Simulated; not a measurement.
## ScB12: a ladder of calculations

Cell of run 1: a structure deposited in the COD.

Space group Fm-3m (No. 225); a = 7.4020 Å.

```csv
site,Wyckoff,site symmetry,x,y,z
Sc,4a,m-3m,0.0000,0.0000,0.0000
B,48i,m.m2,0.5000,0.6685,0.6685
```

One atom of each set is listed; the run and its k-mesh use a cell of 13 atoms with edges of 5.23, 5.23, 5.23 Å.

Relaxed positions (PBE, cell held):

Sc (0.0000, 0.0000, 0.0000)
B (0.5000, 0.6693, 0.6693)

All runs are DFT with the program (plane waves and PAW, scalar-relativistic unless spin–orbit coupling is named, Γ-centred meshes, Fermi–Dirac smearing where given) in this cell.

Run 1: PBE, atoms as given; 420 eV, 8×8×8 k-points, smearing 0.05 eV.
Run 2: PBE, atoms relaxed; 420 eV, 8×8×8 k-points, smearing 0.05 eV.
Run 3: r2SCAN, at the relaxed atoms; 500 eV, 8×8×8 k-points, smearing 0.05 eV.

```json
{"run": "1", "B V_zz (η)": "1.25 (0.81)"}
{"run": "2", "B V_zz (η)": "1.27 (0.88)"}
{"run": "3", "B V_zz (η)": "?"}
```

V_zz in 10²¹ V/m²; 1 of the 2 sets of like atoms are followed.

(1) Estimate the row of run 3.

## Answers

(1) B: 1.28 (0.89). It lies nearest to run 2, from whose tensors on these sites it differs by 0.01 at most (largest principal value of the difference). Taken one at a time, the positions of the atoms (as given or relaxed) move the tensors on these sites by up to 0.06 (largest principal value of the change, on B), the functional (r2SCAN with its higher cutoff) by 0.01.

In runs 1, 2, 3 there is no gap above 0.1 eV, so the gradients can move by 10 % or more with the k-mesh. In run 1 the atoms aren't at the calculated equilibrium (largest force 0.36 eV/Å).

Cost: 3 timed runs behind this (inputs of 13 atoms) took 9.4 to 22 s of wall time each, on one thread of Arm Neoverse V1. Launch command: `dft run input.yaml --threads 1 --pin off --max-ram 2560MiB --backend cpu --events-out ev --progress --plain --runs-dir out`. The hosts were shared, and the program was a development build.
